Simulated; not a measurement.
# YC$_{2}$: what symmetry allows forces and stress to be

```
CELL_PARAMETERS angstrom
-1.83855 1.83855 3.09410
1.83855 -1.83855 3.09410
1.83855 1.83855 -3.09410
ATOMIC_POSITIONS crystal
Y 0.00000 0.00000 0.00000
C 0.39510 0.40734 0.01224
C 0.60490 0.60490 0.00000
```

All numbers below come from an electronic-structure code, DFT PBEsol, scalar-relativistic, plane waves, PAW.

Settings: cutoff 420 eV, Γ-centred mesh 14×14×14 on the computed 3-atom cell, Gaussian smearing of 0.10 eV; no spin polarisation.

This distorted cell has space group Cm, with 2 operations.

Problem. Without a calculation: in which directions can each atom feel a force?

Solution. A force must be left unchanged by every operation that keeps its atom in place, so it lies in the space that those operations leave fixed. Atoms that the group maps onto each other feel forces of one size.
| atom | site symmetry | operations at the site | equivalent to atom | allowed force (Cartesian) |
| --- | --- | --- | --- | --- |
| Y1 | m | 2 | 1 | in the plane normal to (0.00, 1.00, 0.00) |
| C2 | m | 2 | 2 | in the plane normal to (0.00, 1.00, 0.00) |
| C3 | m | 2 | 3 | in the plane normal to (0.00, 1.00, 0.00) |

That leaves 6 independent force components of 9, tied by 2 conditions that the forces sum to zero, so 4 remain. A relaxation in this cell that keeps the symmetry moves the atoms in these directions alone.

Problem. And the stress tensor?

Solution. It must be invariant under the point group, which leaves 4 independent components: yz, xy vanish.

Problem. Do the computed values obey this?

Solution. Yes. Forces (eV/Å):
```
Y1   0.157  0.000  0.000
C2  -0.263  0.000 -0.120
C3   0.106  0.000  0.120
```

Stress (GPa, compression positive, xx yy zz yz xz xy): -3.89 -3.85 -3.08 0.00 -0.35 0.00. The program imposes the same operations on density, forces and stress, so this confirms the analysis and is no independent test of the calculation.

Run time: the PBEsol single point behind this (3 atoms in its input) took 74 s (wall time) on one thread (processor not recorded). Launch command: `dft run input.yaml --threads 1 --pin off --max-ram 1331MiB --backend cpu --events-out ev --progress --plain --runs-dir out`. The program was a development build.
